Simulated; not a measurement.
Method: DFT PBE, scalar-relativistic, plane waves, PAW. Settings: cutoff 420 eV, Γ-centred meshes spaced at most about 0.3 Å⁻¹, and about 0.25 Å⁻¹ or finer for metals (2π included), Gaussian smearing. No spin polarisation.

Temperature and zero-point effects are left out.

Two relaxed structures of ReB2:

1.

```cif
data_structure
_symmetry_space_group_name_H-M 'P4_2/mmc'
_symmetry_Int_Tables_number 131
_cell_length_a 3.9518
_cell_length_b 3.9518
_cell_length_c 4.0109
_cell_angle_alpha 90.000
_cell_angle_beta 90.000
_cell_angle_gamma 90.000
_cell_volume 62.64
loop_
_atom_site_label
_atom_site_type_symbol
_atom_site_symmetry_multiplicity
_atom_site_Wyckoff_symbol
_atom_site_fract_x
_atom_site_fract_y
_atom_site_fract_z
_atom_site_occupancy
Re1 Re 2 c 0.00000 0.50000 0.00000 1
B1 B 4 k 0.50000 0.25626 0.00000 1
```

2.

```cif
data_structure
_symmetry_space_group_name_H-M 'Fm-3m'
_symmetry_Int_Tables_number 225
_cell_length_a 5.0752
_cell_length_b 5.0752
_cell_length_c 5.0752
_cell_angle_alpha 90.000
_cell_angle_beta 90.000
_cell_angle_gamma 90.000
_cell_volume 130.72
loop_
_atom_site_label
_atom_site_type_symbol
_atom_site_symmetry_multiplicity
_atom_site_Wyckoff_symbol
_atom_site_fract_x
_atom_site_fract_y
_atom_site_fract_z
_atom_site_occupancy
Re1 Re 4 b 0.50000 0.00000 0.00000 1
B1 B 8 c 0.25000 0.75000 0.75000 1
```

**Question.** Which would you expect to be lower, and how large is the difference?

**Answer.** Cell 1 is lower, by 150 meV/atom. Cell 1 has space group P4_2/mmc (No. 131), 10.4 Å³/atom and no gap on its mesh; cell 2 has the fluorite type, space group Fm-3m (No. 225), 10.9 Å³/atom and no gap. Cell 1 holds B–B chains (shortest 1.93 Å); in cell 2 the shortest B–B distance is 2.54 Å. The denser one is the lower, and pressure would at first widen the difference. Even the lower one lies +0.74 eV/atom against the reference forms of the elements (uncorrected), so neither is stable at this level. In cell 1, Re has 8 B at 2.20–2.25 Å; around B lie 2 B at 1.93–2.03 Å, 4 Re at 2.20–2.25 Å and 4 B at 2.42 Å. In cell 2, Re has 8 B at 2.20 Å; around B lie 4 Re at 2.20 Å and 6 B at 2.54 Å. Both come from invented guesses. The lowest form computed isn't among them: it has space group P6_3/mmc (No. 194), 9.2 Å³/atom, is reached from a cell as deposited in COD and lies 1.17 eV/atom below the best shown.

Spin–orbit coupling, which can matter for Re, is left out. Cells relaxed within their symmetry can be saddle points. Some types were kept out of the candidates beforehand, so the set may lack a known form.
